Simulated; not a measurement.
Input and command of a calculation (plane waves; scalar-relativistic PAW potentials unless the input names others):

```yaml
crystal:
  lattice:
    - [3.8865267659, 0.0, 0.0]
    - [-1.9432633829, 3.3658309118, 0.0]
    - [0.0, 0.0, 6.3806887727]
  atoms:
    - { symbol: Al, position: [0.6666666667, 0.3333333333, 0.5000845326] }
    - { symbol: Al, position: [0.3333333333, 0.6666666667, 8.45326e-05] }
    - { symbol: P, position: [0.6666666667, 0.3333333333, 0.8749164674] }
    - { symbol: P, position: [0.3333333333, 0.6666666667, 0.3749164674] }
basis:
  ecutwfc: 420
kpoints:
  mp_grid: { grid: [9, 9, 4] }
hamiltonian:
  xc: pbe
  pseudopotentials: { kind: nc }
scf:
  occupations: { method: gaussian, width: 0.02 }
  max_iter: 80
output:
  forces: true
  eigenvalues: true
  stress: true
magnetization:
  spin_polarized: true
  spin_orbit: true
```

```bash
dft run input.yaml --threads 1 --pin off --max-ram 2560MiB --backend cpu --events-out ev --progress --plain --runs-dir out
```

Task: What will the program do with this input?

Result: The program refuses it, because of spin-orbit coupling on scalar files and without noncollinear: true (magnetization: not typed → {"spin_polarized": true, "spin_orbit": true}; hamiltonian.pseudopotentials: not typed → {"kind": "nc"}). Without those keys it is accepted.

Abridged log:
```
Error: 2 input errors — fix all and re-run
  1. inconsistent input (magnetization.spin_orbit, magnetization.noncollinear): true requires noncollinear: true — spin–orbit coupling acts on 2-spinor wavefunctions; set both flags
  2. inconsistent input (magnetization.spin_orbit, hamiltonian.pseudopotentials.kind): true requires a fully-relativistic hamiltonian.pseudopotentials.kind (nc_fr or paw_fr), or kind: all_electron without datasets and paw, which then solves Dirac's equation on LAPW. paw_fr resolves this project's PAW files (source: dft) by j as it reads them
```